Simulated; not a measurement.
# Levels of theory for GaI3 (P2_1/c)

All numbers come from an electronic-structure code. (Simulation; no magnetic order is allowed.)

The cell is a 16-atom cell of GaI3 (P2_1/c) from a materials database; cell and atoms were relaxed with r2SCAN+rVV10. It is monoclinic, P2_1/c (No. 14); conventional cell a = 9.548 Å, b = 6.002 Å, c = 11.788 Å, β = 107.7°, 40.21 Å³ an atom. Ga has 4 I at 2.49–2.68 Å; I has 1 Ga at 2.50 Å; I has 1 Ga at 2.49 Å; I has 2 Ga at 2.68 Å.

Gaps on the r2SCAN+rVV10 cell, each the least over its mesh and the special points:
```tsv
level	k mesh	gap (eV)	kind	edges	least direct gap (eV)
PBE	4×4×2	2.13	indirect	Γ → Y₂	2.14
PBE+SOC	4×4×2	1.87	indirect	Γ → Y₂	1.89
r2SCAN	4×4×2	2.47	indirect	Γ → Y₂	2.47
HSE06	2×4×2	3.10	direct	Γ	3.10
PBE0	2×4×2	3.80	direct	Γ	3.80
```
PBE: smearing of 0.02 eV; the others have fixed occupations.
Wave cutoffs: 420 eV, 500 eV (r2SCAN).

With HSE06 the gap is 3.10 eV and direct, at Γ. Spin-orbit coupling changes the PBE gap by -0.26 eV, to 1.87 eV.

r2SCAN covers 35 % of the step from PBE to HSE06. Spin-orbit coupling moves the least or the direct gap by up to 0.26 eV, so it has to be included where a tenth of an eV counts. Direct and least gap lie within 0.04 eV at some levels, so the kind of gap isn't settled.

r2SCAN (ground state on 2×4×2): The clamped-ion dielectric constant comes out as a tensor with principal values 4.10, 4.28, 4.38. Born charges, averaged over directions: Ga +2.37, I -0.80 to -0.78 e. The program notes that the ground state's band table doesn't vouch for all the bands that the response reads.

Only the levels marked +SOC include spin-orbit coupling.

The meshes of the hybrids are coarse, so their gaps aren't converged to the digits shown.

Timing: 8 timed runs behind this (inputs of 16 atoms) needed 9.7 s to 5.4 min of wall time each (median 1.9 min), on one NVIDIA H100 GPU, with 2 threads of AMD EPYC 7R13 (Zen 3). Among them: r2SCAN single point, 9.7 s; PBE band structure, 32 s; r2SCAN+rVV10 relaxation, 2.5 min; PBE0 single point, 5.4 min; HSE06 single point, 5.4 min. The times give a sense of scale, and aren't a controlled comparison. The hosts were shared, and the program was a development build.
